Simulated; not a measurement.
## 115In nuclear quadrupole resonance in BaLa₂In₂O₇

Cell: a COD entry, its atoms then relaxed with PBE in this cell.

Space group P4_2/mnm (No. 136); a = 5.9141, c = 20.8310 Å.

```csv
site,Wyckoff,site symmetry,x,y,z
Ba,4f,m.2m,0.2591,0.2591,0.0000
La,8j,..m,0.2750,0.2750,0.1852
In,8j,..m,0.2588,0.2588,0.3991
O21,4e,2.mm,0.0000,0.0000,0.1350
O25,8j,..m,0.1846,0.1846,0.2894
O33,4e,2.mm,0.0000,0.0000,0.4103
O37,8h,2..,0.0000,0.5000,0.1139
O45,4g,m.2m,0.8024,0.1976,0.0000
```

One atom of each set is listed.

Computed with an electronic-structure code: DFT, PBE, plane waves and PAW, scalar-relativistic, 420 eV cutoff, Γ-centred 4×4×1 k-points, Fermi–Dirac smearing 0.02 eV.

115In: I = 9/2, Q = 772.0 mb (year-2017 value). Static lattice, zero field.

(1) At which frequencies do the 115In NQR lines lie?

(2) And for In-113 (I = 9/2, Q = 761.0 mb) on In?

Answers

(1) For I = 9/2 and η = 0 the lines are |C_Q|/24 times 1, 2, 3 and 4; η shifts the lowest up most.

```csv
site,atoms,V_zz (10²¹ V/m²),C_Q (MHz),η,line frequencies (MHz)
In,8,5.34,99.7,0.58,"7.93, 10.3, 11.6, 16.2"
```

(2) C_Q scales with Q to 98.3 MHz, with lines at 7.82, 10.2, 11.5, 15.9 MHz.

At this cell the principal stresses reach 5 GPa in size with PBE, which can matter for small gradients. Without spin–orbit coupling (the program notes it for In) the gradients can shift by some per cent, and by up to a factor of two, as the program warns.

The run behind this (48 atoms in its input) took 13 min (wall time) on one thread of Intel Xeon Platinum 8175M (Skylake/Cascade Lake). Launch command: `dft run input.yaml --threads 1 --pin off --max-ram 3072MiB --backend cpu --events-out ev --progress --plain --runs-dir out`. The host was shared, and the program was a development build.
